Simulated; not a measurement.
AgPd: what changed settings do

The reference input for the program (plane-wave DFT with PAW):

```yaml
crystal:
  lattice:
    - [1.4119428162, 0.815185565, 4.6343553347]
    - [-1.4119428162, 0.815185565, 4.6343553347]
    - [0.0, -1.6303711301, 4.6343553347]
  atoms:
    - { symbol: Ag, position: [0.0, 0.0, 0.0] }
    - { symbol: Pd, position: [0.5, 0.5, 0.5] }
basis:
  ecutwfc: 420
kpoints:
  mp_grid: { grid: [6, 6, 6] }
hamiltonian:
  xc: pbe
scf:
  occupations: { method: gaussian, width: 0.1 }
output:
  forces: true
  stress: true
  eigenvalues: true
```

Command:

```bash
dft run input.yaml --threads 1 --pin off --max-ram 1331MiB --backend cpu --events-out ev --progress --plain --runs-dir out
```

The run converges in 7 SCF iterations on 32 irreducible k-points: pressure 3.09 GPa, no gap.

Settings here are deliberately varied, not converged. Each trial's input is given as a difference from the reference's; energies are extrapolated to zero smearing where there is one, and pressure is positive in compression. Charged cells sit in a uniform background, and their pressures hang on that convention.

**Question.** Trial 1:

```diff
 kpoints:
-  mp_grid: { grid: [6, 6, 6] }
+  mp_grid: { kspacing: 1.3 }
+relax:
+  adjacent_minimum: "off"
+  f_tol: 0.009
+  max_steps: 30
+  cell: { fix: [volume] }
```

How does this run end?

**Answer.** The relaxation ends after 5 steps and 36 SCF iterations, 26.4 meV per atom in free energy under its start, at 16.00 Å³/atom: energy 179 meV per atom above the reference, pressure 3.64 GPa, no gap.

**Question.** Trial 2 (volume scaled):

```diff
 crystal:
   lattice:
-    - [1.4119428162, 0.815185565, 4.6343553347]
-    - [-1.4119428162, 0.815185565, 4.6343553347]
-    - [0.0, -1.6303711301, 4.6343553347]
+    - [1.4835531312, 0.8565297996, 4.8693985966]
+    - [-1.4835531312, 0.8565297996, 4.8693985966]
+    - [0.0, -1.7130595993, 4.8693985966]
+  symmetry: { tolerance: 0.01 }
 kpoints:
-  mp_grid: { grid: [6, 6, 6] }
+  mp_grid: { grid: [3, 3, 3], shift: [0.5, 0.5, 0.5] }
```

What happens?

**Answer.** The run converges in 7 SCF iterations on 6 irreducible k-points: energy 305 meV per atom above the reference, pressure -8.74 GPa, no gap.

**Question.** Trial 3:

```diff
 basis:
-  ecutwfc: 420
+  ecutwfc: 220
+  xc_grid: 1
 kpoints:
+  band_path: { path: [[0, 0, 0], [0.5, 0, 0], [0.5, 0.5, 0.5]], npoints: 8 }
 hamiltonian:
+  hubbard:
+    sites: [{ species: Pd, l: d, u_eff: 3.4 }]
+    projectors: ortho-atomic
```

What does the program give?

**Answer.** The run converges in 9 SCF iterations on 32 irreducible k-points: pressure 20.58 GPa (unreliable at so low a cutoff), no gap. It warns that the cutoff lies under the recommended one, 420 eV for these potentials; that the count of filled bands differs between k-points. Under a U the state reached may not be the lowest.

**Question.** Trial 4:

```diff
 crystal:
+  symmetry: { detect: false }
+total_charge: 1
 basis:
-  ecutwfc: 420
+  ecutwfc: 60
+  ecutrho_ratio: 6
 scf:
-  occupations: { method: gaussian, width: 0.1 }
+  occupations: { method: tetrahedron_uncorrected }
+  convergence: { dr2_threshold: "1e-6 eV" }
+  max_iter: 69
```

What does the program give?

**Answer.** The run converges in 8 SCF iterations on 112 irreducible k-points: pressure -7328 GPa (with the neutralising background of the charged cell) (unreliable at so low a cutoff), no gap. It warns that the printed bands weren't solved further after the SCF; that the cutoff lies under the recommended one, 420 eV for these potentials; that the SCF threshold is loose for the forces; that the SCF threshold is loose for the stress.

**Question.** Trial 5:

```diff
 kpoints:
-  mp_grid: { grid: [6, 6, 6] }
+  mp_grid: { grid: [9, 9, 9] }
 scf:
-  occupations: { method: gaussian, width: 0.1 }
+  occupations: { method: fermi_dirac, width: 0.041 }
```

What happens?

**Answer.** The run converges in 6 SCF iterations on 85 irreducible k-points: energy 12.3 meV per atom above the reference, pressure 3.32 GPa, no gap.

**Question.** Trial 6 (atoms moved):

```diff
 crystal:
   atoms:
-    - { symbol: Ag, position: [0.0, 0.0, 0.0] }
-    - { symbol: Pd, position: [0.5, 0.5, 0.5] }
+    - { symbol: Ag, position: [-0.0154978505, 0.0226474352, 0.0133127433] }
+    - { symbol: Pd, position: [0.5021211671, 0.5063928187, 0.4841189793] }
 basis:
-  ecutwfc: 420
+  ecutwfc: "35 Ry"
+  ecutrho_ratio: 10
 kpoints:
-  mp_grid: { grid: [6, 6, 6] }
+  mp_grid: { grid: [1, 4, 3] }
 hamiltonian:
-  xc: pbe
+  xc: blyp
+  dispersion: d4
 scf:
+  max_iter: 30
+  convergence: { dr2_threshold: "1e-10 eV" }
```

What happens?

**Answer.** The run converges in 9 SCF iterations on 7 irreducible k-points: pressure 1.47 GPa, largest force 1.244 eV/Å, no gap. Forces of BLYP on these PAW sets can be off by 10 %.

Wall times with 2 atoms in the input: PBE+U single point, 2.9 s; PBE single point (4 runs), 1.4 to 5.5 s each; BLYP+D4 single point, 3.9 s; PBE fixed-volume relaxation, 6.7 s. They ran on one thread (processor not recorded). This isn't a like-for-like benchmark. The program was a development build.
